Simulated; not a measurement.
Runs of the program on NbB2. Symmetry: P6/mmm, No. 191, hexagonal system. The conventional cell has a = 3.086 Å, b = 3.086 Å, c = 3.306 Å, α = 90.00°, β = 90.00°, γ = 120.00°. Nb (site symmetry 6/mmm) has 12 B at 2.43 Å as nearest neighbours. B (site symmetry -6m2) has 3 B at 1.78 Å as nearest neighbours.

```csv
task,level,potentials or basis,spin,cell,cutoff (eV),points for each segment of the path,pressure (GPa),V0 of scaled cells (Å³/atom),relaxed volume (Å³/atom),B0 (GPa)
equation of state,r2SCAN+D4,built-in PAW,off,as given,500,-,-,9.15,-,302
band structure,PBEsol,built-in PAW,"SOC, no magnetisation",as given,420,14,(c),-,-,-
equation of state,PBE,built-in PAW polarizable,off,as given,420,-,-,(a),-,288
equation of state,PBEsol,PseudoDojo PBEsol,off,as given,1116,-,-,9.12,-,302
relaxation of cell and atoms,rPW86-PBE+rVV10,built-in PAW,off,relaxed,420,-,0.0,-,(b),-
relaxation of cell and atoms,PBE+D4,built-in PAW,off,relaxed,420,-,0.0,-,9.05,-
equation of state,revPBE,built-in PAW,off,as given,420,-,-,9.38,-,280
```

Alike in all rows: k mesh 10 × 10 × 8; smearing fermi-dirac 0.05 eV.

Question: Fill in the values left out.

Answer: (a) 9.28; (b) 9.38; (c) 0.5.

Caveats: the cell was scaled at fixed shape and fractional positions, which overstates the stiffness of a crystal with free parameters, most of all of layers and chains (some runs); the PAW data sets come from PBE, with cores solved anew for the run's functional, which leaves a small shift of forces and pressure (some runs); the plane-wave basis is chosen anew once the cell has moved, so the energies of steps on either side of that aren't comparable (some runs); the PAW data sets were made with another functional, which shifts forces and pressure a little (some runs); the potentials were made for another functional, which shifts forces and pressure (some runs).

Run times: 7 timed runs behind this (inputs of 3 atoms) took 6.5 to 26 s of wall time each (median 8.8 s), on 2 threads of Arm Neoverse V1. Of these: PBE+D4 cell relaxation, 6.5 s; PBE equation of state, 8 s; revPBE equation of state, 8.2 s; PBEsol band structure with spin-orbit coupling, 13 s; r2SCAN+D4 equation of state, 21 s; PBEsol equation of state, 26 s. This isn't a like-for-like benchmark. The hosts were shared with other jobs. The program was a development build.
